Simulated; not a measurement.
# LuAl2Ge2 (P-3m1): the equilibrium volume

Aim: the volume at which the pressure of LuAl2Ge2 (P-3m1) vanishes.

Program: an electronic-structure code. Level of theory: DFT PBE, scalar-relativistic, plane waves, PAW. These are calculated values, not measurements.

1 further run of the same task is left out (it didn't finish).

**1. The structure to begin with**

It takes space group P-3m1 (No. 164, trigonal). Conventional cell: a = 4.222 Å, b = 4.222 Å, c = 6.867 Å, α = 90.00°, β = 90.00°, γ = 120.00°. Lu (site symmetry -3m) has 6 Ge at 2.99 Å as nearest neighbours. Al (site symmetry 3m) is surrounded by 4 Ge at 2.55 to 2.63 Å. Around Ge (site symmetry 3m) lie 4 Al at 2.55 to 2.63 Å.

Structure file:

```xyz
5
Lattice="4.2223 0.0000 0.0000 -2.1111 3.6566 0.0000 0.0000 0.0000 6.8670" Properties=species:S:1:pos:R:3 pbc="T T T"
Lu    0.0000    0.0000    0.0000
Al    0.0000    2.4377    4.3674
Al    2.1111    1.2189    2.4996
Ge    0.0000    2.4377    1.7389
Ge    2.1111    1.2189    5.1282
```

**2. The first run (PBE, 6×6×4 mesh)**

File input.yaml:

```yaml
crystal:
  lattice:
    - [4.222284193, 2.9e-09, 0.0]
    - [-2.111142099, 3.6566053716, 0.0]
    - [0.0, 0.0, 6.8670356616]
  atoms:
    - { symbol: Lu, position: [0.0, 0.0, 0.0] }
    - { symbol: Al, position: [0.3333333333, 0.6666666667, 0.6359955565] }
    - { symbol: Al, position: [0.6666666667, 0.3333333333, 0.3640044435] }
    - { symbol: Ge, position: [0.3333333333, 0.6666666667, 0.2532215871] }
    - { symbol: Ge, position: [0.6666666667, 0.3333333333, 0.7467784129] }
basis:
  ecutwfc: 420
kpoints:
  mp_grid: { grid: [6, 6, 4] }
hamiltonian:
  xc: pbe
scf:
  occupations: { method: gaussian, width: 0.1 }
output:
  forces: true
  stress: true
  eigenvalues: true
```

On the command line:

```console
$ dft run input.yaml --threads 8 --pin off --max-ram 14336MiB --backend cpu --events-out ev --progress --plain --runs-dir out
```

What it wrote (excerpt; [...] marks lines left out):

```text
Warning: RAYON_NUM_THREADS=8 ignored (pool sized by the plan → 8); use --threads N
[...]
Pseudopotentials: kind: paw
Pseudopotential: Lu, paw, valence charge 25, recommended cutoff 420 eV (normal), Lu.paw
Pseudopotential: Al, paw, valence charge 3, recommended cutoff 420 eV (normal), Al.paw
Pseudopotential: Ge, paw, valence charge 14, recommended cutoff 420 eV (normal), Ge.paw
Functional definition: PBE
[...]
Crystal: 5 atoms, lattice volume = 106.022 Å³
Basis set: ecut = 420 eV, 2081 PW (Γ), exchange–correlation on 60×60×96 points (8 copies of the dense FFT grid, shifted against one another)
Bands: 36, of which v1, the nominal top of the filled ones, is band 30 counted from 1 (29 counted from 0)
Symmetry: 12 space group operations
Space group: P-3m1 (ITA 164), of the structure as read, at distance tolerance 4.7e-5 Å
k-points: 24 of 144
[...]
SCF iter   1: F=—  HF=-24399.036125 eV  |F-HF|=—  |Δ(HF+E_count)|=         —  Δρ=1.92e-3  dr2=9.54e-3  ethr=1.77e-3  ⟨swp⟩=7.5  Hψ=3985  notcnv=0
[...]
SCF iter   7: F=-24399.032314 eV  HF=-24399.032314 eV  |F-HF|=8.62e-10  |Δ(HF+E_count)|=   1.56e-7  Δρ=5.27e-6  dr2=3.47e-8  ethr=1.69e-10  ⟨swp⟩=9.7  Hψ=5185  notcnv=0
[...]
SCF converged after 7 iterations
Free energy (F): -24399.032314 eV
[...]
E sigma→0 (E₀):  -24399.027889 eV
Entropy (-TS):   -0.008849 eV (-1.770 meV/atom)
Fermi energy:    10.476204 eV
[...]
--- Forces (eV/Å), atoms counted from 1 ---
  atom   1  Lu     0.00000000     0.00000000     0.00000000
  atom   2  Al     0.00000000     0.00000000     0.17038965
  atom   3  Al    -0.00000000    -0.00000000    -0.17038965
  atom   4  Ge     0.00000000    -0.00000000    -0.09316690
  atom   5  Ge    -0.00000000     0.00000000     0.09316690
[...]
--- Stress (GPa, compression-positive) ---
       -0.865823      -0.000000      -0.000000
       -0.000000      -0.865823       0.000000
       -0.000000       0.000000      -4.849855
  P = ⅓ Tr σ = -2.1938 GPa (-21.938 kbar)
--- Band table (eV; the first three rows and the last of 24) ---
[...]
```

It took 1.2 s on 8 threads of AMD EPYC 7R13 (Zen 3), shared host; peak memory 0.62 GiB.

Result: volume 21.204 Å³/atom, pressure -2.19 GPa, no gap.

**3. Relaxing cell and atoms**

input.yaml, as its differences from that of step 2:

```diff
@@ -14,3 +14,3 @@
 kpoints:
-  mp_grid: { grid: [6, 6, 4] }
+  mp_grid: { grid: [9, 9, 6] }
 hamiltonian:
@@ -18,3 +18,3 @@
 scf:
-  occupations: { method: gaussian, width: 0.1 }
+  occupations: { method: gaussian, width: 0.05 }
 output:
@@ -23 +23,6 @@
   eigenvalues: true
+relax:
+  adjacent_minimum: "off"
+  f_tol: 0.01
+  max_steps: 50
+  cell: { stress_tol: 0.1 }
```

On the command line:

```console
$ dft run input.yaml --threads 8 --pin off --max-ram 14336MiB --backend cpu --events-out ev --progress --plain --runs-dir out
```

What it wrote (excerpt; [...] marks lines left out):

```text
Warning: RAYON_NUM_THREADS=8 ignored (pool sized by the plan → 8); use --threads N
[...]
[... 5 set-up lines as earlier in the session ...]
[...]
Crystal: 5 atoms, lattice volume = 106.022 Å³
Basis set: ecut = 420 eV, 2081 PW (Γ), exchange–correlation on 60×60×96 points (8 copies of the dense FFT grid, shifted against one another)
Bands: 36, of which v1, the nominal top of the filled ones, is band 30 counted from 1 (29 counted from 0)
[... 2 set-up lines as earlier in the session ...]
k-points: 62 of 486
[...]
       -0.000000       0.000000      -0.029721
  P = ⅓ Tr σ = -0.0171 GPa (-0.171 kbar)
--- Band table (eV; the first three rows and the last of 62) ---
[...]
--- Relaxed structure (5 steps of the walk, 5 accepted, 1 SCFs on fresh bases) ---
  F+E_penalty+E_count = -24399.12653137 eV   max|allowed force component| = 2.402e-3 eV/Å   (the final SCF, on the basis selected at the relaxed cell)
  cell:  # Å, volume = 102.1795 Å³
    - [4.2800146139450455, 2.9329359950822487e-9, -2.06578514255045e-17]
    - [-2.1400073095125203, 3.7066013827785884, -7.56129840933925e-18]
    - [-3.3597502169703353e-17, -3.3597502215749645e-17, 6.440844938587746]
  atoms:
    - { symbol: Lu, position: [1.2228224467604561e-34, 2.809060669858546e-35, -3.031392690754057e-19] }
    - { symbol: Al, position: [0.33333333333333337, 0.6666666666666666, 0.6506450507095607] }
    - { symbol: Al, position: [0.6666666666666666, 0.33333333333333337, 0.3493549492904392] }
    - { symbol: Ge, position: [0.33333333333333337, 0.6666666666666666, 0.25145677045604875] }
    - { symbol: Ge, position: [0.6666666666666666, 0.33333333333333337, 0.7485432295439514] }
```

It took 16 s on 8 threads of AMD EPYC 7R13 (Zen 3), shared host; peak memory 0.74 GiB.

Step by step:

```
step  energy from step 1 (meV/atom)  largest force component (eV/Å)  pressure (GPa)  volume (Å³/atom)
   1                            0.0                           0.162           -2.40            21.204
   2                          -21.3                           0.248            0.40            20.268
   3                          -24.6                           0.104            0.49            20.301
   4                          -25.1                           0.018           -0.14            20.468
   5                          -25.1                           0.002           -0.01            20.436
   6                          -25.0                           0.002           -0.02            20.436
```

Step 1 is the start. Step 6 repeats the geometry before it on a plane-wave basis chosen anew for the final cell, which shifts the energy by +0.1 meV/atom. The run keeps the 12 symmetry operations that it found, so it can't reach a distortion that breaks them.

Read off: volume 20.436 Å³/atom, pressure -0.02 GPa, no gap.

**4. The cell, before and after**

The cell before and after:

| cell as typed | before | after | change |
| --- | --- | --- | --- |
| a (Å) | 4.222 | 4.280 | +1.4 % |
| b (Å) | 4.222 | 4.280 | +1.4 % |
| c (Å) | 6.867 | 6.441 | -6.2 % |
| volume (Å³/atom) | 21.204 | 20.436 | -3.6 % |
| shortest distance (Å) | 2.554 | 2.550 | -0.1 % |
| space group | P-3m1 | P-3m1 | same |

**5. What came out**

| quantity | value |
| --- | --- |
| volume | 20.436 Å³/atom |
| pressure | -0.02 GPa |
| conventional cell | a = 4.280 Å, b = 4.280 Å, c = 6.441 Å, α = 90.00°, β = 90.00°, γ = 120.00° |
| gap on the mesh | none (metal) |

**Reading.** From the first run shown, the volume went from 21.20 to 20.44 Å³/atom (-3.6 %) in 2 runs, where the pressure is zero within 0.02 GPa. Spin–orbit coupling is left out, though the cell holds Lu; it splits the 4f levels.
